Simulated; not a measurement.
## CdSe: energy above lowest point against volume scale

Free energy against uniform scaling of the volume at fixed shape and fractions; periodic cell, basis, potentials, k mesh and filling as listed. The results are calculated, by an electronic-structure code.

The cell before it is scaled or strained (space group Fm-3m, No. 225):
```
cell vectors (Å)
   0.0000     2.8740     2.8740
   2.8740     0.0000     2.8740
   2.8740     2.8740     0.0000
atoms (fractions of the cell vectors)
Cd  0.00000  0.00000  0.00000
Se  0.50000  0.50000  0.50000
```

Settings of every row: functional PBEsol; dispersion none; potentials all-electron LAPW; k mesh 6x6x6; k shift 0x0x0; occupations fermi dirac; smearing width 0.05 eV; spin none; basis error target 0.0005 eV/atom.

Limits: coarse k mesh, up to 40 meV an atom off; the cell comes from a prototype or a list of computed structures and needn't be the stable phase.

| row | volume scale | V (Å³/atom) | energy above lowest point (meV/atom) |
| --- | --- | --- | --- |
| 1 | 0.92 | 21.84 | 0 |
| 2 | 0.96 | 22.789 | 0.1 |
| 3 | 1 | 23.739 | 15.9 |
| 4 | 1.04 | 24.688 | ? |
| 5 | 1.08 | 25.638 | 81.2 |

Question: what energy above lowest point should row 4 give?

Worked fit of energy above lowest point. Take u = (V_r/V)^(2/3) − 1 with V_r = 23.264 Å³ an atom, which is twice the finite (Eulerian) strain; such expansions in the strain, on which the Birch-Murnaghan equation of state is built, carry the rest volume and the bulk modulus. The shown rows have u = 0.04301, 0.01385, -0.01338, -0.06273. Least squares give energy above lowest point = 6.32 − 573.7 × u + 9891 × u² meV/atom; a straight line predicts inner rows, each left out in turn, worse (root mean square 17 against 0.34 meV/atom). The rows lie off it by 0.1, -0.2, 0.1, 0.0. Its lowest point lies at u = 0.0290, or V = 22.29 Å³ an atom, and the curvature there gives the bulk modulus at fixed shape and fractions, B = (4/9)(1 + u)² E″(u)/V = 66.9 GPa. The withheld row has u = -0.03883, so the fit gives 6.32 − 573.7 × (-0.03883) + 9891 × (-0.03883)² = 43.5 meV/atom.

The calculation gave 43.7 meV/atom. The fit lies 0.2 meV/atom (0.25 % of the column's range) below it; its largest miss of a shown row is 0.2 meV/atom.

Timing: 5 timed runs behind this (inputs of 2 atoms) took 3.8 to 4 s of wall time each (median 3.9 s), on one thread of Arm Neoverse V2. The hosts were shared, so the times are rough. The program was a development build.
